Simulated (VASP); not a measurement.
Runs of VASP 6.6.1 on Na2S. The structure is cubic, space group Fm-3m (No. 225). Conventional cell: a = 6.547 Å, b = 6.547 Å, c = 6.547 Å, α = 90.00°, β = 90.00°, γ = 90.00°. S (site symmetry m-3m) has 8 Na at 2.83 Å as nearest neighbours. Na (site symmetry -43m) is surrounded by 4 S at 2.83 Å. 

```csv
task,level,potentials or basis,cell,k mesh,cutoff (eV),smearing,optimiser,cutoff of the response function,frequency points,empty bands,GW scheme,mesh quality,gap on the mesh (eV),pressure (GPa)
single point,PBE,"VASP PAW PBE potentials, release 64 (S, Na_pv)",as given,10 × 10 × 10,900,gaussian 0.05 eV,-,-,-,-,-,not flagged,2.48,0.3
relaxation of the atoms,PBEsol+ULG,"VASP PAW PBE potentials, release 64 (S_h, Na_pv)",atoms relaxed from: cell strained at random at fixed volume,7 × 7 × 7,900,fermi-dirac 0.02 eV,vasp,-,-,-,-,not flagged,2.25,-0.8
single point,PBE,"VASP PAW PBE potentials, release 64 (S_GW, Na_sv_GW)",as given,4 × 4 × 4,500,gaussian 0.02 eV,-,-,-,-,-,not flagged,2.48,0.0
single point,PBEsol,"VASP PAW PBE potentials, release 64 (S, Na)",as given,7 × 7 × 7,500,gaussian 0.1 eV,-,-,-,-,-,not flagged,2.36,-1.0
single point,PBE,"VASP PAW PBE potentials, release 64 (S, Na_pv)",as given,7 × 7 × 7,520,fermi-dirac 0.05 eV,-,-,-,-,-,not flagged,2.48,0.3
single point,PBE,"VASP PAW PBE potentials, release 64 (S_GW, Na_sv_GW)",as given,4 × 4 × 4,450,gaussian 0.02 eV,-,-,-,-,-,not flagged,2.48,0.3
single point,PBE,"VASP PAW PBE potentials, release 64 (S_GW, Na_sv_GW)",as given,3 × 3 × 3,450,gaussian 0.02 eV,-,-,-,-,-,coarse,(b),(a)
```

Alike in all rows: no spin polarisation.

**Question.** Fill in the values left out.

**Answer.** (a) 0.4; (b) 2.47.

Caveats: some runs use coarse meshes; the PAW data sets were made with another functional, which shifts forces and pressure a little (some runs); the cutoff is under 1.25 times the usual one of these potentials, so pressure, stress and relaxed cells hold a basis-set (Pulay) error (some runs).

A k mesh can miss the band edges.

The runs don't all hold the same shells in valence.

Cost: 7 timed runs behind this (inputs of 3 atoms) took 6 s to 7.5 min of wall time each (median 22 s), on one MPI rank of various AMD EPYC and Intel Xeon processors. Among them: PBEsol single point, 9.7 s; PBE single point (5 runs), 6 s to 1.7 min each. This isn't a like-for-like benchmark. The hosts were shared, so the times are rough.
